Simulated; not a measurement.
A relaxation computed with an electronic-structure code, from input to last step.

```yaml
crystal:
  lattice:
    - [4.1528195468, 0.0, 0.0]
    - [0.0, 5.2770662138, 0.0]
    - [0.0, 0.0, 4.5959759479]
  atoms:
    - { symbol: Cu, position: [0.5, 0.0, 0.3037045908] }
    - { symbol: Cu, position: [0.0, 0.5, 0.6962954092] }
    - { symbol: Cu, position: [0.0, 0.2481265041, 0.1569106425] }
    - { symbol: Cu, position: [0.0, 0.7518734959, 0.1569106425] }
    - { symbol: Cu, position: [0.5, 0.7481265041, 0.8430893575] }
    - { symbol: Cu, position: [0.5, 0.2518734959, 0.8430893575] }
    - { symbol: Sn, position: [0.0, 0.0, 0.6579054012] }
    - { symbol: Sn, position: [0.5, 0.5, 0.3420945988] }
basis:
  ecutwfc: 420
kpoints:
  mp_grid: { grid: [8, 8, 8] }
hamiltonian:
  xc: pbesol
scf:
  occupations: { method: gaussian, width: 0.1 }
output:
  forces: true
  stress: true
  eigenvalues: true
  write_density: true
  write_potential: true
  elf: true
  volumetric_format: npy
relax:
  adjacent_minimum: "off"
  f_tol: 0.01
  max_steps: 30
  cell: { stress_tol: 0.1, fix: [volume] }
```

```bash
dft run input.yaml --threads 2 --pin off --max-ram 5120MiB --backend cpu --events-out ev --progress --plain --runs-dir out
```

The calculation used DFT PBEsol, scalar-relativistic, plane waves, PAW.

The volume is held at 0.91 times that of the relaxed cell.

Of 5 frames 4 are shown, positions in Å and forces in eV/Å; the SCF threshold varies from step to step. Steps run on the plane waves of an earlier cell, with a Pulay correction in the pressure. The basis is chosen afresh for the last frame, the zero of the energies, and at times for earlier ones too; energy and pressure step there, also at an unchanged geometry.

```xyz
8
Lattice="4.1528 0.0000 0.0000 0.0000 5.2771 0.0000 0.0000 0.0000 4.5960" Properties=species:S:1:pos:R:3:forces:R:3 pbc="T T T" step=1 free_energy_over_end_meV_per_atom=0.13 pressure_GPa=15.37
Cu    2.0764    0.0000    1.3958    0.0000    0.0000    0.0429
Cu    0.0000    2.6385    3.2002    0.0000    0.0000   -0.0429
Cu    0.0000    1.3094    0.7212    0.0000    0.0060    0.0285
Cu    0.0000    3.9677    0.7212    0.0000   -0.0060    0.0285
Cu    2.0764    3.9479    3.8748    0.0000    0.0060   -0.0285
Cu    2.0764    1.3292    3.8748    0.0000   -0.0060   -0.0285
Sn    0.0000    0.0000    3.0237    0.0000    0.0000   -0.0201
Sn    2.0764    2.6385    1.5723    0.0000    0.0000    0.0201
8
Lattice="4.1559 0.0000 0.0000 0.0000 5.2766 0.0000 0.0000 0.0000 4.5930" Properties=species:S:1:pos:R:3:forces:R:3 pbc="T T T" step=2 free_energy_over_end_meV_per_atom=0.07 pressure_GPa=15.34
Cu    2.0780    0.0000    1.3973    0.0000    0.0000    0.0281
Cu    0.0000    2.6383    3.1957    0.0000    0.0000   -0.0281
Cu    0.0000    1.3096    0.7219    0.0000    0.0087    0.0149
Cu    0.0000    3.9669    0.7219    0.0000   -0.0087    0.0149
Cu    2.0780    3.9479    3.8711    0.0000    0.0087   -0.0149
Cu    2.0780    1.3287    3.8711    0.0000   -0.0087   -0.0149
Sn    0.0000    0.0000    3.0213    0.0000    0.0000    0.0033
Sn    2.0780    2.6383    1.5717    0.0000    0.0000   -0.0033
8
Lattice="4.1645 0.0000 0.0000 0.0000 5.2749 0.0000 0.0000 0.0000 4.5850" Properties=species:S:1:pos:R:3:forces:R:3 pbc="T T T" step=3 free_energy_over_end_meV_per_atom=0.01 pressure_GPa=15.29
Cu    2.0822    0.0000    1.4013    0.0000    0.0000    0.0019
Cu    0.0000    2.6375    3.1837    0.0000    0.0000   -0.0019
Cu    0.0000    1.3114    0.7232    0.0000    0.0027   -0.0025
Cu    0.0000    3.9635    0.7232    0.0000   -0.0027   -0.0025
Cu    2.0822    3.9489    3.8618    0.0000    0.0027    0.0025
Cu    2.0822    1.3261    3.8618    0.0000   -0.0027    0.0025
Sn    0.0000    0.0000    3.0185    0.0000    0.0000    0.0166
Sn    2.0822    2.6375    1.5665    0.0000    0.0000   -0.0166
8
Lattice="4.1655 0.0000 0.0000 0.0000 5.2769 0.0000 0.0000 0.0000 4.5821" Properties=species:S:1:pos:R:3:forces:R:3 pbc="T T T" step=5 free_energy_over_end_meV_per_atom=0.00 pressure_GPa=15.28
Cu    2.0827    0.0000    1.4021    0.0000    0.0000   -0.0003
Cu    0.0000    2.6385    3.1801    0.0000    0.0000    0.0003
Cu    0.0000    1.3122    0.7235    0.0000    0.0007    0.0004
Cu    0.0000    3.9648    0.7235    0.0000   -0.0007    0.0004
Cu    2.0827    3.9506    3.8586    0.0000    0.0007   -0.0004
Cu    2.0827    1.3263    3.8586    0.0000   -0.0007   -0.0004
Sn    0.0000    0.0000    3.0193    0.0000    0.0000   -0.0018
Sn    2.0827    2.6385    1.5628    0.0000    0.0000    0.0018
```

The run took 74 s on 2 threads of AMD EPYC 9R45 96-Core Processor (Zen 5), on a shared host, peak memory 1 GiB.